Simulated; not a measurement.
# FeB-type ThSi

**What was measured.** A cell as deposited of orthorhombic ThSi (space group Pnma), temperature not stated, from the Crystallography Open Database (1956), has axes, shortest first, 4.150, 5.890, 7.880 Å and 24.08 Å³/atom.

Level of theory: DFT, PBE, scalar-relativistic, no spin polarisation; plane waves to 420 eV with PAW datasets, Γ-centred 4×8×6 mesh, 0.05 eV Gaussian smearing. The datasets are the program's generated set soft_2.

```
Th Si
1.0
     7.92393    0.00000    0.00000
     0.00000    4.15733    0.00000
     0.00000    0.00000    5.89965
Th Si
4 4
Direct
  0.82025 0.25000 0.12427
  0.32025 0.25000 0.37573
  0.17975 0.75000 0.87573
  0.67975 0.75000 0.62427
  0.96181 0.25000 0.62822
  0.46181 0.25000 0.87178
  0.03819 0.75000 0.37178
  0.53819 0.75000 0.12822
```

The start was a prototype's sites filled with these elements; the Crystallography Open Database holds the compound in this structure.

The cell above was scaled in volume, and shape and atoms were relaxed at each volume within its symmetry. Energies are counted from the cell above.

The cell is relaxed to zero pressure at this level.

| V (Å³/atom) | ΔE (meV/atom) | P from the stress (GPa) |
| --- | --- | --- |
| 22.957 | 23.75 | 5.88 |
| 23.322 | 12.38 | 4.16 |
| 23.808 | 3.04 | 2.00 |
| 24.294 | 0.00 | 0.00 |
| 24.779 | 2.82 | -1.83 |
| 25.265 | 10.91 | -3.48 |
| 25.994 | 31.87 | -5.67 |
| 26.723 | 62.00 | -7.52 |

Question: Do the energies and the pressures agree? Compare −ΔE/ΔV between neighbouring points (1 meV/Å³ = 0.1602 GPa) with the mean of their pressures.

Answer: 
| interval (Å³/atom) | −ΔE/ΔV (GPa) | mean P (GPa) |
| --- | --- | --- |
| 22.96 to 23.32 | 5.0 | 5.0 |
| 23.32 to 23.81 | 3.1 | 3.1 |
| 23.81 to 24.29 | 1.0 | 1.0 |
| 24.29 to 24.78 | -0.9 | -0.9 |
| 24.78 to 25.27 | -2.7 | -2.7 |
| 25.27 to 25.99 | -4.6 | -4.6 |
| 25.99 to 26.72 | -6.6 | -6.6 |
They differ by 0.03 GPa at most.

Question: What do the two routes give for V0, B0 and B0′?

Answer: A third-order Birch–Murnaghan fit of the energies: V0 = 24.29 Å³/atom, B0 = 95 GPa, B0′ = 3.7. A polynomial of P in ln V, with B = −dP/d ln V at P = 0: V0 = 24.29 Å³/atom, B0 = 95 GPa, B0′ = 3.3. B0′ isn't converged to its last digit.

B0·V0 = 95.0 GPa × 24.29 Å³ = 14.40 eV/atom sets the scale: near the minimum ΔE ≈ ½ B0 V0 x², with x = V/V0 − 1, and a pressure of 0.9 GPa squeezes the volume by about 1 %. At the ends of the curve: x = −5.5 % predicts 21.7 meV/atom and the run gives 23.8; x = +10.0 % predicts 72.1 meV/atom and the run gives 62.0. The lopsidedness is anharmonic: atoms resist being pushed together more than being pulled apart.

**Against experiment.** PBE gives 4.157, 5.900, 7.924 Å and 24.29 Å³/atom, +0.9 % in volume (+0.3 % in length) from the database's cell. PBE usually overestimates volumes by a few per cent.

These numbers lack spin–orbit coupling. The run is a metal.

Wall times with 8 atoms in the input, where recorded: PBE fixed-volume relaxation (7 runs), 50 to 62 s each; PBE single point, 72 s. They ran on 4 threads of Arm Neoverse V1. Launch command: `dft run input.yaml --threads 4 --pin off --max-ram 8192MiB --backend cpu --events-out ev --progress --plain --runs-dir out`. This isn't a like-for-like benchmark. The hosts were shared, and the program was a development build.
